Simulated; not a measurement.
CoH (Fm-3m); volume scaled by 0.8.

```
CELL_PARAMETERS angstrom
0.00000 1.71085 1.71085
1.71085 0.00000 1.71085
1.71085 1.71085 0.00000
ATOMIC_POSITIONS crystal
Co 0.00000 0.00000 0.00000
H 0.50000 0.50000 0.50000
```

The reference geometry is a structure from the Materials Project; nothing is relaxed.

Settings: PBE, 15×15×15 k mesh, Fermi–Dirac smearing of 0.05 eV. PAW means the program on its default frozen-core files. Site moments are integrated in spheres about the atoms. Start moments (μB): Co1 2.

The self-consistent cycle went as follows.

```json
{"iteration": "1", "Harris–Foulkes energy less the last (meV)": "96.960", "density residual (eV)": "2.7e-01", "M (μB)": "1.2440", "∫|m| (μB)": "1.3090"}
{"iteration": "2", "Harris–Foulkes energy less the last (meV)": "94.922", "density residual (eV)": "3.7e-02", "M (μB)": "1.1763", "∫|m| (μB)": "1.2521"}
{"iteration": "3", "Harris–Foulkes energy less the last (meV)": "66.458", "density residual (eV)": "1.2e-02", "M (μB)": "1.1383", "∫|m| (μB)": "1.2210"}
{"iteration": "4", "Harris–Foulkes energy less the last (meV)": "42.336", "density residual (eV)": "1.3e-03", "M (μB)": "1.1018", "∫|m| (μB)": "1.1894"}
{"iteration": "5", "Harris–Foulkes energy less the last (meV)": "25.669", "density residual (eV)": "9.4e-04", "M (μB)": "1.0778", "∫|m| (μB)": "1.1683"}
{"iteration": "6", "Harris–Foulkes energy less the last (meV)": "15.703", "density residual (eV)": "1.9e-05", "M (μB)": "1.0578", "∫|m| (μB)": "1.1500"}
{"iteration": "7", "Harris–Foulkes energy less the last (meV)": "10.316", "density residual (eV)": "1.4e-05", "M (μB)": "1.0397", "∫|m| (μB)": "1.1330"}
{"iteration": "8", "Harris–Foulkes energy less the last (meV)": "6.962", "density residual (eV)": "2.6e-05", "M (μB)": "1.0241", "∫|m| (μB)": "1.1181"}
{"iteration": "9", "Harris–Foulkes energy less the last (meV)": "4.823", "density residual (eV)": "5.9e-06", "M (μB)": "1.0108", "∫|m| (μB)": "1.1050"}
{"iteration": "10", "Harris–Foulkes energy less the last (meV)": "0.784", "density residual (eV)": "2.6e-04", "M (μB)": "0.9619", "∫|m| (μB)": "1.0548"}
{"iteration": "11", "Harris–Foulkes energy less the last (meV)": "-0.027", "density residual (eV)": "5.3e-04", "M (μB)": "0.9276", "∫|m| (μB)": "1.0179"}
{"iteration": "12", "Harris–Foulkes energy less the last (meV)": "0.046", "density residual (eV)": "1.4e-05", "M (μB)": "0.9214", "∫|m| (μB)": "1.0105"}
{"iteration": "13", "Harris–Foulkes energy less the last (meV)": "0.005", "density residual (eV)": "4.4e-07", "M (μB)": "0.9150", "∫|m| (μB)": "1.0012"}
{"iteration": "14", "Harris–Foulkes energy less the last (meV)": "0.000", "density residual (eV)": "6.0e-08", "M (μB)": "0.9174", "∫|m| (μB)": "1.0037"}
{"iteration": "15", "Harris–Foulkes energy less the last (meV)": "0.000", "density residual (eV)": "1.6e-09", "M (μB)": "0.9180", "∫|m| (μB)": "1.0043"}
```

Site moments (μB): Co1 0.88, H2 -0.02. Cell moment 0.92 μB.

The runs typed with the search for lower states off end where their start leads. None of this fixes the real material's magnetic order: only patterns that fit the cell were computed, at zero temperature, with a functional that can overstate moments.

The run behind this (2 atoms in its input) needed 3.5 s (wall time) on one thread of AMD EPYC 7B13 (Zen 3), with a peak memory of 0.34 GiB. Launch command: `dft run input.yaml --threads 1 --pin off --max-ram 3072MiB --backend cpu --events-out ev --progress --plain --runs-dir out`. The host was shared, and the program was a development build.
